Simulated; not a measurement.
# InSe: the effect of functional

InSe:

```xyz
4
Lattice="5.8264 -2.0546 0.0000 5.8264 2.0546 0.0000 -1.7232 0.0000 4.7713" Properties=species:S:1:pos:R:3 pbc="T T T"
In   10.2693    0.0000    0.2235
In   -0.3398    0.0000    4.5479
Se    6.5489    0.0000    3.1918
Se    3.3807    0.0000    1.5795
```

The cell comes from a database or a generator and needn't be the stable form of this composition.

Alike in all runs:

* Program: an electronic-structure code
* Task: band structure
* Potentials or basis: all-electron LAPW, scalar-relativistic
* Cutoff: 240 eV (chosen from the basis error)
* Basis error allowed: 0.002 eV/atom
* k mesh: 7 × 7 × 6
* Occupations: fermi-dirac, width 0.05 eV
* Spin: no spin polarisation

```tsv
functional	gap on the mesh (eV)	pressure (GPa)	largest force (eV/Å)
LDA	?	?	?
PBEsol	1.08	-1.1	0.07
r2SCAN	1.51	-0.1	0.03
```

Q: What does the run with functional LDA give?

A: gap on the mesh 1.00 eV; pressure -2.8 GPa; largest force 0.09 eV/Å.

Caveats: spin-orbit coupling is left out, which moves the levels of the heavy elements.

A k mesh can miss the band edges.

Wall times with 4 atoms in the input: PBEsol band structure, 51 s; LDA band structure, 51 s; r2SCAN band structure, 57 s. They ran on 2 threads of Arm Neoverse V2. The times give a sense of scale, and aren't a controlled comparison. The hosts were shared with other jobs. The program was a development build.
